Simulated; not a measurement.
# LaS: the effect of Hubbard term

LaS:

```xyz
2
Lattice="0.0000 2.9270 2.9270 2.9270 0.0000 2.9270 2.9270 2.9270 0.0000" Properties=species:S:1:pos:R:3 pbc="T T T"
La    0.0000    0.0000    0.0000
S     2.9270    2.9270    2.9270
```

Alike in all runs:

```yaml
Program: an electronic-structure code
Task: density of states
Functional: PBEsol
Potentials_or_basis: all-electron LAPW, scalar-relativistic
Cutoff: 168 eV (chosen from the basis error)
Basis_error_allowed: 0.001 eV/atom
k_mesh: 8 × 8 × 8
Occupations: fermi-dirac, width 0.05 eV
Spin: no spin polarisation
```

| Hubbard term | pressure (GPa) |
| --- | --- |
| none | -2.0 |
| La f U = 2 eV | -1.6 |
| La f U = 4 eV | ? |
| La f U = 6 eV | -0.4 |
| La f U = 8 eV | 0.1 |

Q: What does the run with Hubbard term La f U = 4 eV give?

A: Pressure -1.0 GPa.

Worked out: A straight line through the other rows of the pressure, of slope 0.27 GPa per eV, gives -1.0 GPa, against the run's -1.0.

Caveats: U is the effective U less J, on atomic orbitals that reach past the spheres (some runs); U without spin polarisation on a metal has little footing (some runs).

Runs at the PBE level aren't shown here.

Time and hardware: 5 timed runs behind this (inputs of 2 atoms) took 4.7 to 7.3 s of wall time each (median 6.2 s), on 2 threads of Arm Neoverse V1. Launch command: `dft run input.yaml --threads 2 --pin off --max-ram 6144MiB --backend cpu --events-out ev --progress --plain --runs-dir out`. The hosts were shared, and the program was a development build.
